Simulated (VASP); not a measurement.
# AlCu3: equation of state with PBE

The system is AlCu3.

```
CELL_PARAMETERS angstrom
0.00000 2.88801 2.88801
2.88801 0.00000 2.88801
2.88801 2.88801 0.00000
ATOMIC_POSITIONS crystal
Cu 0.75000 0.75000 0.75000
Cu 0.25000 0.25000 0.25000
Cu 0.50000 0.50000 0.50000
Al 0.00000 0.00000 0.00000
```

The cell comes from a database or a generator and needn't be the stable form of this composition.

```
Program             : VASP 6.6.1
Task                : equation of state
Functional          : PBE
Potentials or basis : VASP PAW PBE potentials, release 64 (Cu, Al)
Cutoff              : 520 eV
k mesh              : 8 × 8 × 8
Occupations         : fermi-dirac, width 0.05 eV
Spin                : no spin polarisation
```

* Equilibrium volume: 12.58 Å³/atom
* Bulk modulus: 131 GPa
* Pressure derivative of the bulk modulus: 4.7

Energy against volume, from the lowest point:
```csv
volume (Å³/atom),energy (meV/atom)
11.321,62.71
11.562,39.33
11.803,21.97
12.044,9.99
12.285,2.83
12.526,0.00
12.767,1.04
```

All runs of the series together: 2.2 min on 1 thread of Intel(R) Xeon(R) 6975P-C (Granite Rapids), on a shared host.
